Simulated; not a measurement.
# AlGaP2: a line through a two-coordinate scan

One line of a two-coordinate grid on AlGaP2 (P-4m2, No. 115; 4 atoms in the cell): shift of P3 along [0 0 1] is varied, at volume per atom at fixed shape = 22.20 Å³.

Computed with an electronic-structure code (DFT PBEsol, scalar-relativistic, plane waves, PAW, unless a step's input says otherwise).

18 further runs of the same task are left out: 18 set aside as unsound or not needed.

## Step 1: The starting structure

Symmetry: P-4m2, No. 115, tetragonal system. Conventional cell: a = 3.859 Å, b = 3.859 Å, c = 5.452 Å, α = 90.00°, β = 90.00°, γ = 90.00°. Around Al (site symmetry -4m2) lie 4 P at 2.36 Å. Around Ga (site symmetry -4m2) lie 4 P at 2.36 Å. Around P (site symmetry 2mm) lie 2 Ga at 2.36 Å and 2 Al at 2.36 Å.

As a file:

```
Al Ga P
1.0
     3.85919    0.00000    0.00000
     0.00000    3.85919    0.00000
     0.00000    0.00000    5.45240
Al Ga P
1 1 2
Direct
  0.50000 0.50000 0.50000
  0.00000 0.00000 0.00000
  0.00000 0.50000 0.24972
  0.50000 0.00000 0.75028
```

It goes back to an entry of the Materials Project, which need not be the stable form.

It is the result of an earlier relaxation at this level (volume 20.30 Å³/atom; gap on the mesh: 1.48 eV).

## Step 2: What is varied

Atoms count from 1 in the order of the input.

The energy is mapped over a free internal coordinate and the cell.

- shift of P3 along [0 0 1], its symmetry partners moved as symmetry demands (measured in the relaxed cell): 7 values from −0.250 to 0.250 Å
- volume per atom at fixed shape: 7 values from 17.46 to 23.14 Å³

Nothing else is relaxed (all other coordinates fixed). Energies count from the relaxed crystal. Points are written as (first, second).

## Step 3: Grid point (−0.250 Å, 22.20 Å³)

File input.yaml:

```yaml
crystal:
  lattice:
    - [3.9757053653, 0.0, 0.0]
    - [0.0, 3.9757053653, 0.0]
    - [0.0, 0.0, 5.6170245716]
  atoms:
    - { symbol: Al, position: [0.5, 0.5, 0.5] }
    - { symbol: Ga, position: [0.0, 0.0, 0.0] }
    - { symbol: P, position: [0.0, 0.5, 0.2038653562] }
    - { symbol: P, position: [0.5, 0.0, 0.7961346438] }
basis:
  ecutwfc: 420
kpoints:
  mp_grid: { grid: [8, 8, 6] }
hamiltonian:
  xc: pbesol
  pseudopotentials: { kind: paw, paw: { folder: soft_1 } }
scf:
  occupations: { method: gaussian, width: 0.05 }
output:
  forces: true
  stress: true
  eigenvalues: true
```

Started as:

```bash
$ dft run input.yaml --threads 1 --pin off --max-ram 2048MiB --backend cpu --events-out ev --progress --plain --runs-dir out
```

Output, cut to the lines that bear on the results:

```text
Warning: <dir> the record states the generating functional pbe (its physics header spells it `PBE`), which answers neither for hamiltonian.xc's functional nor for the pbesol family's — results may be inconsistent (PPs are generated against a specific XC)
[...]
Warning: RAYON_NUM_THREADS=1 ignored (pool sized by the plan → 1); use --threads N
[...]
Pseudopotentials: kind: paw
Pseudopotential: Al, paw, valence charge 3, recommended cutoff 420 eV (normal), <dir>
Pseudopotential: Ga, paw, valence charge 13, recommended cutoff 420 eV (normal), <dir>
Pseudopotential: P, paw, valence charge 5, recommended cutoff 420 eV (normal), <dir>
Functional definition: PBEsol
[...]
Crystal: 4 atoms, lattice volume = 88.784 Å³
Basis set: ecut = 420 eV, 1739 PW (Γ), exchange–correlation on 54×54×80 points (8 copies of the dense FFT grid, shifted against one another)
Bands: 17, of which v1, the nominal top of the filled ones, is band 13 counted from 1 (12 counted from 0)
Symmetry: 8 space group operations
Space group: P-4m2 (ITA 115), of the structure as read, at distance tolerance 4.5e-5 Å
k-points: 60 of 384 (time reversal used)
[...]
SCF iter   1: F=—  HF=-5749.268109 eV  |F-HF|=—  |Δ(HF+E_count)|=         —  Δρ=4.16e-2  dr2=1.66e0  ethr=3.10e-3  ⟨swp⟩=7.2  Hψ=6484  notcnv=0
[...]
SCF iter   8: F=-5748.833486 eV  HF=-5748.833486 eV  |F-HF|=5.13e-10  |Δ(HF+E_count)|=   3.48e-7  Δρ=5.26e-6  dr2=1.84e-8  ethr=3.85e-10  ⟨swp⟩=7.7  Hψ=5509  notcnv=0
[...]
SCF converged after 8 iterations
Free energy (F): -5748.833486 eV
[...]
E sigma→0 (E₀):  -5748.833486 eV
Fermi energy:    5.867803 eV
[...]
--- Forces (eV/Å), atoms counted from 1 ---
  atom   1  Al    -0.00000000     0.00000000     0.00000000
  atom   2  Ga    -0.00000000     0.00000000     0.00000000
  atom   3  P      0.00000000     0.00000000     2.98690057
  atom   4  P      0.00000000     0.00000000    -2.98690057
[...]
--- Stress (GPa, compression-positive) ---
       -3.283293       0.000000      -0.000000
        0.000000      -3.283293       0.000000
       -0.000000       0.000000      -6.283079
  P = ⅓ Tr σ = -4.2832 GPa (-42.832 kbar)
--- Band table (eV; the first three rows and the last of 60) ---
  k-point 0: bands = ["-9.4865", "-9.3686", "-9.3686", "-9.3321", "-9.2592", "-6.7050", "-3.8781", "-0.4006", "2.5606", "2.5606", "4.8831", "5.2858", "5.2858", "6.4483", "6.9132", "7.2469", "9.2357"]
[...]
```

Wall time 11 s (1 thread of Arm Neoverse V1, shared host); peak memory 0.39 GiB.

On the map this point reads 237 meV/atom.

## Step 4: The run at (−0.167 Å, 22.20 Å³)

input.yaml: that of step 3 with these lines changed.

```diff
@@ -8,4 +8,4 @@
     - { symbol: Ga, position: [0.0, 0.0, 0.0] }
-    - { symbol: P, position: [0.0, 0.5, 0.2038653562] }
-    - { symbol: P, position: [0.5, 0.0, 0.7961346438] }
+    - { symbol: P, position: [0.0, 0.5, 0.2191430269] }
+    - { symbol: P, position: [0.5, 0.0, 0.7808569731] }
 basis:
```

Started as:

```bash
$ dft run input.yaml --threads 1 --pin off --max-ram 2048MiB --backend cpu --events-out ev --progress --plain --runs-dir out
```

Output, cut to the lines that bear on the results:

```text
Warning: <dir> the record states the generating functional pbe (its physics header spells it `PBE`), which answers neither for hamiltonian.xc's functional nor for the pbesol family's — results may be inconsistent (PPs are generated against a specific XC)
[...]
Warning: RAYON_NUM_THREADS=1 ignored (pool sized by the plan → 1); use --threads N
[...]
[... 5 set-up lines as earlier in the session ...]
[...]
Crystal: 4 atoms, lattice volume = 88.784 Å³
Basis set: ecut = 420 eV, 1739 PW (Γ), exchange–correlation on 54×54×80 points (8 copies of the dense FFT grid, shifted against one another)
Bands: 17, of which v1, the nominal top of the filled ones, is band 13 counted from 1 (12 counted from 0)
[... 1 set-up line as earlier in the session ...]
[...]
SCF iter   1: F=—  HF=-5749.678824 eV  |F-HF|=—  |Δ(HF+E_count)|=         —  Δρ=4.17e-2  dr2=1.55e0  ethr=3.10e-3  ⟨swp⟩=7.1  Hψ=6463  notcnv=0
[...]
SCF iter   8: F=-5749.264674 eV  HF=-5749.264674 eV  |F-HF|=1.54e-8  |Δ(HF+E_count)|=   3.47e-7  Δρ=5.85e-6  dr2=1.66e-8  ethr=3.85e-10  ⟨swp⟩=7.9  Hψ=5586  notcnv=0
[...]
SCF converged after 8 iterations
Free energy (F): -5749.264674 eV
[...]
E sigma→0 (E₀):  -5749.264674 eV
Fermi energy:    5.828855 eV
[...]
--- Forces (eV/Å), atoms counted from 1 ---
  atom   1  Al    -0.00000000     0.00000000     0.00000000
  atom   2  Ga    -0.00000000     0.00000000     0.00000000
  atom   3  P      0.00000000     0.00000000     2.02876283
  atom   4  P      0.00000000     0.00000000    -2.02876283
[...]
--- Stress (GPa, compression-positive) ---
       -5.128430       0.000000      -0.000000
        0.000000      -5.128430       0.000000
       -0.000000       0.000000      -6.217268
  P = ⅓ Tr σ = -5.4914 GPa (-54.914 kbar)
--- Band table (eV; the first three rows and the last of 60) ---
  k-point 0: bands = ["-9.3874", "-9.2948", "-9.2948", "-9.2541", "-9.1989", "-6.5811", "-3.9764", "-0.5255", "2.7176", "2.7176", "5.0355", "5.1631", "5.1631", "6.4933", "6.7262", "7.3183", "9.1734"]
[...]
```

Wall time 11 s (1 thread of Arm Neoverse V1, shared host); peak memory 0.39 GiB.

That is 129 meV/atom from the zero.

## Step 5: The run at (−0.083 Å, 22.20 Å³)

input.yaml: that of step 4 with these lines changed.

```diff
@@ -8,4 +8,4 @@
     - { symbol: Ga, position: [0.0, 0.0, 0.0] }
-    - { symbol: P, position: [0.0, 0.5, 0.2191430269] }
-    - { symbol: P, position: [0.5, 0.0, 0.7808569731] }
+    - { symbol: P, position: [0.0, 0.5, 0.2344390382] }
+    - { symbol: P, position: [0.5, 0.0, 0.7655609618] }
 basis:
```

Started as:

```bash
$ dft run input.yaml --threads 1 --pin off --max-ram 2048MiB --backend cpu --events-out ev --progress --plain --runs-dir out
```

Output, cut to the lines that bear on the results:

```text
[...]
SCF converged after 8 iterations
Free energy (F): -5749.528006 eV
[...]
E sigma→0 (E₀):  -5749.528006 eV
Fermi energy:    5.793454 eV
[...]
--- Forces (eV/Å), atoms counted from 1 ---
  atom   1  Al    -0.00000000     0.00000000     0.00000000
  atom   2  Ga    -0.00000000     0.00000000     0.00000000
  atom   3  P      0.00000000     0.00000000     1.03275641
  atom   4  P      0.00000000     0.00000000    -1.03275641
[...]
--- Stress (GPa, compression-positive) ---
       -6.140191       0.000000      -0.000000
        0.000000      -6.140191       0.000000
       -0.000000       0.000000      -6.236910
  P = ⅓ Tr σ = -6.1724 GPa (-61.724 kbar)
--- Band table (eV; the first three rows and the last of 60) ---
  k-point 0: bands = ["-9.3162", "-9.2408", "-9.2408", "-9.2002", "-9.1617", "-6.4905", "-4.0490", "-0.6249", "2.8149", "2.8149", "5.0728", "5.0728", "5.0760", "6.5136", "6.6542", "7.3633", "9.1364"]
[...]
```

Run time: 11 s. Hardware: 1 thread of Arm Neoverse V1, shared host; peak memory 0.38 GiB.

On the map this point reads 63 meV/atom.

## Step 6: Point (0.000 Å, 22.20 Å³)

input.yaml: that of step 5 with these lines changed.

```diff
@@ -8,4 +8,4 @@
     - { symbol: Ga, position: [0.0, 0.0, 0.0] }
-    - { symbol: P, position: [0.0, 0.5, 0.2344390382] }
-    - { symbol: P, position: [0.5, 0.0, 0.7655609618] }
+    - { symbol: P, position: [0.0, 0.5, 0.2497167089] }
+    - { symbol: P, position: [0.5, 0.0, 0.7502832911] }
 basis:
```

Started as:

```bash
$ dft run input.yaml --threads 1 --pin off --max-ram 2048MiB --backend cpu --events-out ev --progress --plain --runs-dir out
```

Output, cut to the lines that bear on the results:

```text
Warning: <dir> the record states the generating functional pbe (its physics header spells it `PBE`), which answers neither for hamiltonian.xc's functional nor for the pbesol family's — results may be inconsistent (PPs are generated against a specific XC)
[...]
Warning: RAYON_NUM_THREADS=1 ignored (pool sized by the plan → 1); use --threads N
[...]
[... 5 set-up lines as earlier in the session ...]
[...]
Crystal: 4 atoms, lattice volume = 88.784 Å³
Basis set: ecut = 420 eV, 1739 PW (Γ), exchange–correlation on 54×54×80 points (8 copies of the dense FFT grid, shifted against one another)
Bands: 17, of which v1, the nominal top of the filled ones, is band 13 counted from 1 (12 counted from 0)
[... 1 set-up line as earlier in the session ...]
[...]
SCF iter   1: F=—  HF=-5750.022459 eV  |F-HF|=—  |Δ(HF+E_count)|=         —  Δρ=4.21e-2  dr2=1.45e0  ethr=3.10e-3  ⟨swp⟩=7.1  Hψ=6439  notcnv=0
[...]
SCF iter   8: F=-5749.619304 eV  HF=-5749.619304 eV  |F-HF|=3.38e-8  |Δ(HF+E_count)|=   4.00e-7  Δρ=8.26e-6  dr2=4.06e-8  ethr=3.85e-10  ⟨swp⟩=7.5  Hψ=5383  notcnv=0
[...]
SCF converged after 8 iterations
Free energy (F): -5749.619304 eV
[...]
E sigma→0 (E₀):  -5749.619304 eV
Fermi energy:    5.721377 eV
[...]
--- Forces (eV/Å), atoms counted from 1 ---
  atom   1  Al    -0.00000000     0.00000000     0.00000000
  atom   2  Ga    -0.00000000     0.00000000     0.00000000
  atom   3  P      0.00000000     0.00000000     0.03254761
  atom   4  P      0.00000000     0.00000000    -0.03254761
[...]
--- Stress (GPa, compression-positive) ---
       -6.320898       0.000000      -0.000000
        0.000000      -6.320898       0.000000
       -0.000000       0.000000      -6.308987
  P = ⅓ Tr σ = -6.3169 GPa (-63.169 kbar)
--- Band table (eV; the first three rows and the last of 60) ---
  k-point 0: bands = ["-9.2727", "-9.2080", "-9.2080", "-9.1700", "-9.1472", "-6.4381", "-4.0955", "-0.6952", "2.8444", "2.8444", "4.9947", "5.0232", "5.0232", "6.5075", "6.7086", "7.3832", "9.1267"]
[...]
```

It took 11 s on 1 thread of Arm Neoverse V1, shared host; peak memory 0.38 GiB.

That is 40 meV/atom from the zero.

## Step 7: The run at (0.167 Å, 22.20 Å³)

input.yaml: that of step 6 with these lines changed.

```diff
@@ -8,4 +8,4 @@
     - { symbol: Ga, position: [0.0, 0.0, 0.0] }
-    - { symbol: P, position: [0.0, 0.5, 0.2497167089] }
-    - { symbol: P, position: [0.5, 0.0, 0.7502832911] }
+    - { symbol: P, position: [0.0, 0.5, 0.2802903909] }
+    - { symbol: P, position: [0.5, 0.0, 0.7197096091] }
 basis:
```

Started as:

```bash
$ dft run input.yaml --threads 1 --pin off --max-ram 2048MiB --backend cpu --events-out ev --progress --plain --runs-dir out
```

Output, cut to the lines that bear on the results:

```text
[...]
SCF converged after 8 iterations
Free energy (F): -5749.297408 eV
[...]
E sigma→0 (E₀):  -5749.297408 eV
Fermi energy:    5.461706 eV
[...]
--- Forces (eV/Å), atoms counted from 1 ---
  atom   1  Al     0.00000000     0.00000000     0.00000000
  atom   2  Ga    -0.00000000     0.00000000     0.00000000
  atom   3  P      0.00000000     0.00000000    -1.87309981
  atom   4  P      0.00000000     0.00000000     1.87309981
[...]
--- Stress (GPa, compression-positive) ---
       -4.262810       0.000000      -0.000000
        0.000000      -4.262810       0.000000
       -0.000000       0.000000      -6.536215
  P = ⅓ Tr σ = -5.0206 GPa (-50.206 kbar)
--- Band table (eV; the first three rows and the last of 60) ---
  k-point 0: bands = ["-9.2549", "-9.1972", "-9.1972", "-9.1732", "-9.1675", "-6.4541", "-4.1085", "-0.7435", "2.7029", "2.7029", "4.5930", "5.0543", "5.0543", "6.4176", "7.0787", "7.3622", "9.1326"]
[...]
```

Wall time 13 s (1 thread of Arm Neoverse V1, shared host); peak memory 0.39 GiB.

On the map this point reads 121 meV/atom.

(Part 1 of 2 ends here.)
